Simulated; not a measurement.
## Na₂Te (Fm-3m): gap, valleys and masses

```
CELL_PARAMETERS angstrom
0.00000 3.62269 3.62269
3.62269 0.00000 3.62269
3.62269 3.62269 0.00000
ATOMIC_POSITIONS crystal
Na 0.25000 0.25000 0.25000
Na 0.75000 0.75000 0.75000
Te 0.00000 0.00000 0.00000
```

Level of theory, where no other is named: PBEsol, all-electron LAPW, with spin-orbit coupling. k mesh 6×6×6, fixed occupations, basis error target 1 meV/atom. The cell was relaxed by PAW under this functional.

Extrema are searched on a 6×6×6 mesh and refined by Newton steps; masses come from band slopes 0.005 Å⁻¹ away, 1/m* = (1/ħ²) d²E/dk², negative for holes (the finite step makes the lightest masses up to about 3 % heavy). k is in units of the reciprocal vectors.

Problem. Where are the band edges, and is the gap direct?

Solution. The valence maximum lies at Gamma (0.000, 0.000, 0.000) and the conduction minimum at Gamma (0.000, 0.000, 0.000), so the Kohn-Sham gap of 1.779 eV is direct.

Problem. What are the electron masses at the edge?

Solution. The principal masses are 0.203, 0.203, 0.203 mₑ. One valley has a density-of-states mass (m₁m₂m₃)^(1/3) = 0.203; the direction-averaged conductivity mass 3/Σ(1/mᵢ) is 0.203 mₑ.

Problem. Several bands lie at or near the hole edge, or its surface isn't an ellipsoid. What are the masses by direction?

Solution. 

| direction | branch from the edge (spin pairs averaged) | its level at the point (eV from the edge) | m*/mₑ |
| --- | --- | --- | --- |
| 100 | 1 | 0.000 | -1.43 |
| 100 | 2 | 0.000 | -0.328 |
| 100 | 3 | -0.770 | -0.811 |
| 110 | 1 | 0.000 | -2.72 |
| 110 | 2 | 0.000 | -0.295 |
| 110 | 3 | -0.770 | -0.811 |
| 111 | 1 | 0.000 | -3.68 |
| 111 | 2 | 0.000 | -0.287 |
| 111 | 3 | -0.770 | -0.811 |
| 11-2 | 1 | 0.000 | -2.72 |
| 11-2 | 2 | 0.000 | -0.295 |
| 11-2 | 3 | -0.770 | -0.811 |

Problem. What gap does PAW give in the same cell?

Solution. 1.779 eV, 0 meV from the LAPW value.

Problem. What does spin-orbit coupling change?

Solution. The gap goes from 2.020 to 1.779 eV. The valence levels at the maximum lie at 0.000, 0.000, -0.770 eV (pairs).

Known limits: semilocal gaps are low, and what follows the gap (onsets, screening, light masses) shifts with it; the frozen-core PAW files of the compared runs were fitted under PBE, their cores solved anew for this functional.

Cost: 4 timed runs behind this (inputs of 3 atoms) needed 2.4 to 15 s of wall time each, on 2 threads of Intel Xeon 6975P-C (Granite Rapids). Among them: PBEsol band structure with spin-orbit coupling, 15 s. Launch command: `dft run input.yaml --threads 2 --pin off --max-ram 6144MiB --backend cpu --events-out ev --progress --plain --runs-dir out`. The hosts were shared, and the program was a development build.
